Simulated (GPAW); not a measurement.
# PdPt (R-3m) in GPAW: single point with PBE

Aim: the single point of PdPt with PBE.

Program: GPAW 26.7.0. These are calculated values, not measurements. Logs are shortened: lines on timing, memory, paths and dates and some standing lists are left out, and cuts for length are marked. The log counts tension as positive stress, the text compression.

### 1 The crystal as given

It takes space group R-3m (No. 166, trigonal). Conventional cell: a = 2.767 Å, b = 2.767 Å, c = 13.681 Å, α = 90.00°, β = 90.00°, γ = 120.00°. Pt (site symmetry -3m) is surrounded by 6 Pt at 2.77 Å and 6 Pd at 2.78 Å. Pd (site symmetry -3m) has 6 Pd at 2.77 Å and 6 Pt at 2.78 Å as nearest neighbours.

The cell comes from a database or a generator and needn't be the stable form of this composition.

### 2 Single point, PBE

File run.py:

```python
from ase import Atoms
from ase.dft.bandgap import bandgap
from ase.io import write
from ase.units import GPa
from gpaw import GPAW, PW

atoms = Atoms(['Pt', 'Pd'],
              cell=[[1.3834012978, 0.7987071117, 4.5603668681],
                    [-1.3834012978, 0.7987071117, 4.5603668681],
                    [0.0, -1.5974142234, 4.5603668681]],
              scaled_positions=[[0.5, 0.5, 0.5],
                                [0.0, 0.0, 0.0]],
              pbc=True)

calc = GPAW(mode=PW(400),
            xc='PBE',
            kpts={'size': (9, 9, 9), 'gamma': True},
            occupations={'name': 'fermi-dirac', 'width': 0.05},
            nbands=29,
            maxiter=120,
            txt='gpaw.txt')
atoms.calc = calc
energy = atoms.get_potential_energy()
forces = atoms.get_forces()
stress = atoms.get_stress()
calc.write('gs.gpw')
write('result.traj', atoms)
print(f'Energy: {energy:.6f} eV')
print('Forces (eV/A):')
print(forces.round(4))
print('Stress (GPa):', (stress / GPa).round(3))
print('Fermi level:', round(calc.get_fermi_level(), 4), 'eV')
print(f'Gap: {bandgap(calc)[0]:.4f} eV, direct: {bandgap(calc, direct=True)[0]:.4f} eV')
```

Potentials or basis: GPAW PAW data sets (gpaw-data 1.2.1), pw.

Launch:

```console
OMP_NUM_THREADS=1 python run.py
```

gpaw.txt:

```text
__  _  _
 | _ |_)|_||  |
 |__||  | ||/\| - 26.7.0

Input parameters:
  mode=PW(ecut=400.0),
  kpts=MonkhorstPack(size=(9, 9, 9), gamma=True),
  maxiter=120,
  nbands=29,
  occupations=Occupations(name='fermi-dirac', width=0.05),
  xc=XC(name='PBE')

Diagonalizing LCAO Hamiltonian
Converting LCAO to pw mode

       Pt

       Pd

Atoms  # Å, Bohr magnetons
|   | symbol |        x |        y |        z |    initial magnetic moments |
|---|--------|----------|----------|----------|-----------------------------|
| 0 |     Pt | 0.000000 | 0.000000 | 6.840550 | ( 0.0000,  0.0000,  0.0000) |
| 1 |     Pd | 0.000000 | 0.000000 | 0.000000 | ( 0.0000,  0.0000,  0.0000) |

Unit cell  # Å
| periodic |         x |         y |        z |  lengths |    angles |
|----------|-----------|-----------|----------|----------|-----------|
|      yes |  1.383401 |  0.798707 | 4.560367 | 4.832047 | 33.272803 |
|      yes | -1.383401 |  0.798707 | 4.560367 | 4.832047 | 33.272803 |
|      yes |  0.000000 | -1.597414 | 4.560367 | 4.832047 | 33.272803 |

Number of symmetries: 12
Symmetry operations  # r_c * U_cc + t_c -> r_c
|    | kind |            matrix            |
|----|------|------------------------------|
|  0 |  E   |  1, 0, 0,  0, 1, 0,  0, 0, 1 |
|  1 |  σ   |  1, 0, 0,  0, 0, 1,  0, 1, 0 |
|  2 |  σ   |  0, 1, 0,  1, 0, 0,  0, 0, 1 |
|  3 |  C3  |  0, 1, 0,  0, 0, 1,  1, 0, 0 |
|  4 |  C3  |  0, 0, 1,  1, 0, 0,  0, 1, 0 |
|  5 |  σ   |  0, 0, 1,  0, 1, 0,  1, 0, 0 |
|  6 |  C2  |  0, 0,-1,  0,-1, 0, -1, 0, 0 |
|  7 |  S6  |  0, 0,-1, -1, 0, 0,  0,-1, 0 |
|  8 |  S6  |  0,-1, 0,  0, 0,-1, -1, 0, 0 |
|  9 |  C2  |  0,-1, 0, -1, 0, 0,  0, 0,-1 |
| 10 |  C2  | -1, 0, 0,  0, 0,-1,  0,-1, 0 |
| 11 |  i   | -1, 0, 0,  0,-1, 0,  0, 0,-1 |

BZ-sampling:
  Number of BZ points: 729
  Number of IBZ points: 85

  Monkhorst-Pack size: [9, 9, 9]
  Monkhorst-Pack shift: [0, 0, 0]

K-points  # in reciprocal-cell coordinates
|     |                                coordinates |     weight |
|-----|--------------------------------------------|------------|
|   0 | (  0.00000000,   0.00000000,   0.00000000) | 0.00137174 |
|   1 | (  0.11111111,   0.00000000,  -0.11111111) | 0.00823045 |
|   2 | (  0.11111111,   0.00000000,   0.00000000) | 0.00823045 |
|   3 | (  0.11111111,   0.11111111,  -0.11111111) | 0.00823045 |
|   4 | (  0.11111111,   0.11111111,   0.00000000) | 0.00823045 |
|   5 | (  0.11111111,   0.11111111,   0.11111111) | 0.00274348 |
|   6 | (  0.22222222,  -0.11111111,  -0.11111111) | 0.00823045 |
|   7 | (  0.22222222,   0.00000000,  -0.22222222) | 0.00823045 |
|   8 | (  0.22222222,   0.00000000,  -0.11111111) | 0.01646091 |
|   9 | (  0.22222222,   0.00000000,   0.00000000) | 0.00823045 |
| ... |                                            |            |
|  84 | (  0.44444444,   0.44444444,   0.44444444) | 0.00274348 |

Plane wave coefficients: 567
Cutoff: 400.0 eV

Spin-components: 1 (collinear spins)
Bands:           29
Projectors:      12
Spin-degeneracy: 2
Datatype:        complex128

Parallelization:
  kpt:    1
  domain: 1
  band:   1

Density:
  Valence electrons: 32.0
  Components: 1
  Grid points: [24 24 24]
  Charge: 0.0  # |e|

Potential:
  Grid points: [24 24 24]

species:
  Pt:
    name:    Platinum
    Z:       78.0
    valence: 16
    core:    62
    charge:  0.0  # [|e|]
    compensation charges:
      type: gauss
      rc: 0.41  # [Å]
      lmax: 2
    cutoffs:
      filter: 2.26  # [Å]
      core: 2.26  # [Å]
    projectors
    | kind |    occ | energy [eV] | rcut [Å] |
    |------|--------|-------------|----------|
    |   6s |  1.000 |      -5.628 |    1.307 |
    |   5p |  6.000 |     -56.051 |    1.371 |
    |   6p |  0.000 |      -0.845 |    1.371 |
    |   5d |  9.000 |      -6.153 |    1.307 |
    |    s |        |      21.583 |    1.307 |
    |    d |        |      21.058 |    1.307 |

    Using partial waves for Pt as LCAO basis

  Pd:
    name:    Palladium
    Z:       46.0
    valence: 16
    core:    30
    charge:  0.0  # [|e|]
    compensation charges:
      type: gauss
      rc: 0.38  # [Å]
      lmax: 2
    cutoffs:
      filter: 2.38  # [Å]
      core: 2.28  # [Å]
    projectors
    | kind |    occ | energy [eV] | rcut [Å] |
    |------|--------|-------------|----------|
    |   5s |  0.000 |      -3.315 |    1.228 |
    |   4p |  6.000 |     -51.209 |    1.360 |
    |   5p |  0.000 |      -0.314 |    1.360 |
    |   4d | 10.000 |      -4.047 |    1.228 |
    |    s |        |      23.896 |    1.228 |
    |    d |        |      23.165 |    1.228 |

    Using partial waves for Pd as LCAO basis

Reference energy: -637602.853486  # eV

eigensolver:
  PPCG
  Converge bands: occupied
  niter=2

density mixing:
  MSR1-Mixer
  Pratt-step length: 0.05
  Maximum mixing coefficient: 0.75
  Old densities: 10
  SVD Regularization: 0.005
  Good broyden scale: 1.0
  Trust region scale: 1.0
  Backstep threshold: 4.0
  History deletion threshold: 6.0
  Fourier metric: weight=20.0, sigma=0.015

occupation numbers:
  Fermi-Dirac:
    width: 0.0500  # eV

poisson solver:
  ecut: 3200.0  # eV

xc functional:
  name: PBE with 2 nearest neighbor stencil

convergence criteria:
- Maximum [total energy] change in last 3 cyles: 0.0005 eV / valence electron
- Maximum integral of absolute [dens]ity change: 0.0001 electrons / valence electron
- Maximum integral of absolute [eigenst]ate change: 4e-08 eV^2 / valence electron
maximum number of iterations: 120

SCF iterations
|iter     | |      energy | eigst |  dens |
|---------|-|-------------|-------|-------|
|iter:   1| |  -12.814964 | -0.01 |       |
|iter:   2| |  -11.578834 | -2.34 | -1.00 |
|iter:   3| |  -10.644305 | -2.06 | -1.10 |
|iter:   4| |  -10.429973 | -2.21 | -1.38 |
|iter:   5| |  -10.342356 | -3.30 | -1.63 |
|iter:   6| |  -10.332473 | -4.03 | -2.16 |
|iter:   7| |  -10.330209c| -3.97 | -2.45 |
|iter:   8| |  -10.330247c| -5.24 | -2.84 |
|iter:   9| |  -10.330288c| -6.22 | -3.56 |
|iter:  10| |  -10.330295c| -7.63c| -4.36c|

Converged in 10 steps
Energy contributions relative to reference atoms: (reference = -637602.853486)

Energy contributions:
  Kinetic:          -8.928882
  Coulomb:           2.312290
  Zero:             -0.612011
  External:          0.000000
  Xc:               -3.087653
  Entropy:          -0.028077
  Spinorbit:         0.000000
  ----------------------------
  Free energy:     -10.344333
  Extrapolated:    -10.330295

dipole moment: (-0.000000, -0.000000, -40.563316)  # |e|*Ang

Fermi level: 10.566
Eigenvalues  # (at kpt = [0.000, 0.000, 0.000])
| band index |      eig [eV] | occ [0-2] |
|------------|---------------|-----------|
|          0 |       -42.021 |     2.000 |
|        ... |               |           |
|          9 |         7.082 |     2.000 |
|         10 |         7.346 |     2.000 |
|         11 |         7.600 |     2.000 |
|         12 |         7.600 |     2.000 |
|         13 |         9.191 |     2.000 |
|         14 |         9.191 |     2.000 |
[... 8 lines left out ...]
|         23 |        31.698 |     0.000 |
|         24 |        31.900 |     0.000 |
|        ... |               |           |
|         28 |        37.951 |     0.000 |

No gap
No difference between direct/indirect transitions

Forces  # eV/Ang
|       x |        y |       z |
|---------|----------|---------|
| 0.00000 | -0.00000 | 0.00000 |  # Pt   0
| 0.00000 |  0.00000 | 0.00000 |  # Pd   1

Stress tensor  # eV/Ang^3
|         x |         y |         z |
|-----------|-----------|-----------|
| -0.010792 | -0.000000 | -0.000000 |
|  0.000000 | -0.010792 |  0.000000 |
| -0.000000 |  0.000000 | -0.006349 |

# Writing to gs.gpw (mode='')
```

It took 57 s on 1 thread of Arm Neoverse V2, shared host; peak memory 0.19 GiB.

The run converged, but some of its settings lie outside the range that counts as converged, so its numbers aren't taken as properties of the crystal.

What came out:

- Free energy: -10.3443 eV
- Pressure: 1.5 GPa
- Band gap on the k mesh: none (metal or under the smearing width)

Caveat: the cutoff is short for stress and forces, so pressures can be off by a GPa or more; the program warned that so skewed a cell can give wrong results.
